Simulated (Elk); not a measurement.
## P L2,3-edge absorption of TbP

```
Tb P
1.0
     0.00000    2.84826    2.84826
     2.84826    0.00000    2.84826
     2.84826    2.84826    0.00000
Tb P
1 1
Direct
  0.50000 0.50000 0.50000
  0.00000 0.00000 0.00000
```

Atoms are numbered in the order listed.

The conventional cell has a = 5.697 Å, b = 5.697 Å, c = 5.697 Å, α = 90.00°, β = 90.00°, γ = 90.00°. Tb (atom 1) is surrounded by 6 P at 2.85 Å. P (atom 2) has 6 Tb at 2.85 Å as nearest neighbours.

Structure from Materials Project entry mp-645 (possibly hypothetical), not relaxed further.

Semilocal functionals without a Hubbard term describe localised f shells poorly; where the shell is localised, the real material differs.

Runs of this kind can end on a higher state of the open shell or of the magnetic order, so this needn't be the ground state of the method.

The calculation used Elk 11.2.3 with local patches, DFT, PBE, all-electron APW+lo, Dirac cores, scalar-relativistic bands with second-variational spin-orbit coupling.


The P 2p shell is put among the bands by a local orbital, and Im ε is summed over dipole transitions between independent particles: no core hole and no many-body shifts, Lorentzian width 0.27 eV, then smoothed by a Gaussian of σ = 0.45 eV. The mean is that of the xx, yy and zz components. Energies count from the threshold (the core level to the lowest empty state), 117 eV on the Kohn–Sham scale; measured edges lie higher. Transitions from the deeper spin–orbit partner start 0.9 eV higher, and overlap the range shown. Heights depend on the basis, and the smearing of the occupations adds weight just under the threshold. Peak positions grow less certain, by 1 to 2 eV, past some 12 eV over an onset, and fine ripples come from the finite k mesh.

Intensity scaled to 100 at the maximum of the mean:

```
E − threshold (eV)  mean
              -1.5     5
              -0.8     6
              -0.1     9
               0.6    13
               1.3    17
               2.0    24
               2.7    33
               3.4    47
               4.1    62
               4.9    76
               5.6    88
               6.3    99
               7.0    97
               7.7    81
               8.4    64
               9.1    54
               9.8    57
              10.5    64
              11.2    64
              11.9    58
              12.6    58
              13.3    71
              14.0    85
              14.7    92
              15.4    80
              16.1    65
              16.8    62
              17.5    68
```

Problem. List the distinct peaks of the mean spectrum (prominence of 5 units or more within this range), on the full energy grid.

Solution. 6.5 eV (100), 10.8 eV (65), 14.6 eV (92).

Cost: the Elk run behind this (2 atoms in its input) needed 13 min on one thread (processor not recorded).
